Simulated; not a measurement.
Input file:

```yaml
crystal:
  lattice:
    - [3.0627419983, 0.0025233136, 0.0899047297]
    - [0.0025233136, 3.0329918192, 0.0178812595]
    - [0.0899047297, 0.0178812595, 2.9076672428]
  atoms:
    - { symbol: Ti, position: [0.4828261538, 0.4740787275, 0.5367648711] }
    - { symbol: Rh, position: [0.0171738462, 0.0259212725, -0.0367648711] }
basis:
  ecutwfc: 420
kpoints:
  mp_grid: { grid: [12, 12, 12] }
hamiltonian:
  xc: pbe
scf:
  occupations: { method: gaussian, width: 0.1 }
output:
  forces: true
  stress: true
  eigenvalues: true
  populations: true
```

Run as
```bash
dft run input.yaml --threads 1 --pin off --max-ram 1331MiB --backend cpu --events-out ev --progress --plain --runs-dir out
```

Level of theory: DFT PBE, scalar-relativistic, plane waves, PAW.

From the run's log, abridged (final results; tables in files aren't shown):

```
SCF 1 converged in 6 iterations: F = -8903.453224 eV  dr2 = 5.81e-8
SCF converged after 6 iterations
Free energy (F): -8903.453224 eV
Harris-Foulkes:  -8903.453224 eV  (|F-HF|=4.28e-8)
Internal energy: -8903.439740 eV  (E = F + TS)
E sigma→0 (E₀):  -8903.446482 eV
Entropy (-TS):   -0.013484 eV (-6.742 meV/atom)
Fermi energy:    20.992243 eV
--- Per-component energies (eV) ---
  E_band       = -195.657057
  E_kinetic    = 855.666547
  E_local      = -2334.072176  (includes V_loc(G=0)·N_el)
  E_nonlocal   = 363.193074
  E_hartree    = 884.401189
  E_xc         = -323.031252
  E_vxc        = -405.476495  (∫ρ·V_xc dr)
  E_paw        = -4635.651381  (= ΣΔE_a)
  E_vpaw       = -443.776876  (= ΣTr[D̂ρ^β])
  E_aug_tail   = 0.001015  (compensation charges beyond the density's cutoff)
  E_ewald      = -3713.946756
  E_smearing   = -0.013484  (= −TS)
--- Forces (eV/Å), atoms counted from 1 ---
  atom   1  Ti     1.08162575     1.36301234    -1.59345514
  atom   2  Rh    -1.08189994    -1.36311198     1.59339893
--- Stress (GPa, compression-positive) ---
       35.210323       2.119411      -7.177110
        2.119417      33.837459      -3.563741
       -7.177124      -3.563749      29.034247
  P = ⅓ Tr σ = 32.6940 GPa (326.940 kbar)
--- Band table (eV; the first three rows and the last of 868) ---
  k-point 0: bands = ["-58.2418", "-36.2623", "-26.2151", "-26.1135", "-26.0471", "-12.4474", "-12.4162", "-12.3600", "13.0649", "14.8448", "15.0688", "17.6577", "18.3835", "18.7030", "21.3839", "22.1843", "23.3843", "23.6944", "24.4287"]
  k-point 1: bands = ["-58.2408", "-36.2600", "-26.2167", "-26.1122", "-26.0553", "-12.4492", "-12.4152", "-12.3850", "13.2272", "14.9069", "15.1892", "17.6816", "18.3377", "18.6565", "21.4463", "22.0113", "23.2560", "23.5290", "24.2732"]
  k-point 2: bands = ["-58.2381", "-36.2538", "-26.2229", "-26.1088", "-26.0753", "-12.4784", "-12.4296", "-12.4113", "13.6916", "15.0856", "15.5304", "17.7373", "18.2131", "18.5435", "21.5248", "21.6808", "22.8563", "23.1365", "23.9666"]
  k-point 867: bands = ["-58.2117", "-36.1724", "-26.3202", "-26.2001", "-26.1824", "-12.7123", "-12.6457", "-12.6184", "16.2876", "16.3850", "16.7205", "18.8214", "19.0050", "19.3732", "19.9059", "20.2366", "23.7138", "23.9474", "28.8833"]
--- Löwdin populations: 2 sites ---
  site symbol q [e]
     0     Ti     11.7167
     1     Rh     17.0733
  spilling = 0.007240 (of n_electrons = 29.000000)
```

Self-consistency was reached.

Cost: the PBE single point behind this (2 atoms in its input) needed 51 s on one thread (processor not recorded). The program was a development build.
